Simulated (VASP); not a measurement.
MgSb, 2 atoms in the cell. The structure is tetragonal, space group I4mm (No. 107). The conventional cell has a = 4.209 Å, b = 4.209 Å, c = 5.952 Å, α = 90.00°, β = 90.00°, γ = 90.00°. Mg (site symmetry 4mm) has 1 Sb at 2.54 Å as nearest neighbours. Sb (site symmetry 4mm) has 1 Mg at 2.54 Å as nearest neighbours. The cell comes from a database or a generator and needn't be the stable form of this composition. The cell isn't the ideal one: all Sb atoms moved +0.438 Å, as atom 2 along Cartesian [0 1 0].

- Program: VASP 6.6.1
- Task: single point
- Functional: PBEsol
- Potentials or basis: VASP PAW PBE potentials, release 64 (Mg, Sb)
- Cutoff: 520 eV
- k mesh: 14 × 14 × 14
- Occupations: gaussian, width 0.15 eV
- Spin: no spin polarisation
- Dipole correction: no
- Further INCAR settings: ALGO = Fast; EDIFF = 1e-07; NBANDS = 10

Potentials or basis: VASP PAW PBE potentials, release 64 (Mg, Sb).

The run is started by

```bash
$ cat potpaw_PBE.64/Mg/POTCAR potpaw_PBE.64/Sb/POTCAR > POTCAR
$ mpirun -np 1 vasp_std > vasp.out
```

Hardware: 1 thread of Intel(R) Xeon(R) Platinum 8488C (Sapphire Rapids) (shared host).

Question: How long does it take, and how much memory?

Answer: Wall time 61 s on 1 thread of Intel(R) Xeon(R) Platinum 8488C (Sapphire Rapids), on a shared host, peak memory 0.29 GiB. Counts: scf iterations 13, k points 244.
